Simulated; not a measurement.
**Ni₂Ge: stable or not**

It was relaxed at this level from a Materials Project cell.

The calculation used DFT PBE, scalar-relativistic, plane waves, PAW. Plane waves to 420 eV, a 12×12×8 mesh through Γ for the 6-atom cell and 0.10 eV Gaussian smearing; no spin polarisation.

```
Ni Ge
1.0
     4.02757    0.00000    0.00000
    -2.01379    3.48798    0.00000
     0.00000    0.00000    5.10099
Ni Ge
4 2
Cartesian
  2.0138 1.1627 1.2752
  0.0000 2.3253 3.8257
  0.0000 0.0000 0.0000
  0.0000 0.0000 2.5505
  2.0138 1.1627 3.8257
  0.0000 2.3253 1.2752
```

Energies over the elements count from the elements' standard structures at the same level, with no fitted energy shifts.

Question: These tests were run: energy against the elements; phonons on a 2×2×1 q mesh; elastic tensor. What do they show?

Answer:

```json
{"test": "energy against the elements", "result": "−0.27 eV/atom"}
{"test": "phonons on a 2×2×1 q mesh", "result": "imaginary modes down to 41i cm⁻¹"}
{"test": "elastic tensor", "result": "least eigenvalue 33 GPa"}
```

It fails one test: phonons on a 2×2×1 q mesh. So it isn't even a local minimum.

Trial moments died out on the coarse mesh, so the last step has no spin; another magnetic start might hold. The run for the phonons used a 12×12×8 k mesh and Fermi–Dirac smearing of 0.15 eV. The run for the elastic tensor used a 12×12×8 k mesh and Fermi–Dirac smearing of 0.15 eV.

Wall-clock times, where recorded: PBE single point (6 atoms), 9.8 s; PBE cell relaxation (2 runs, 6 atoms), 35 to 52 s each; PBE elastic-constant run (6 atoms), 14 min; PBE phonon run, 44 min. They ran on one thread of Intel Xeon 6975P-C (Granite Rapids). The times give a sense of scale, and aren't a controlled comparison. The hosts were shared with other jobs. The program was a development build.
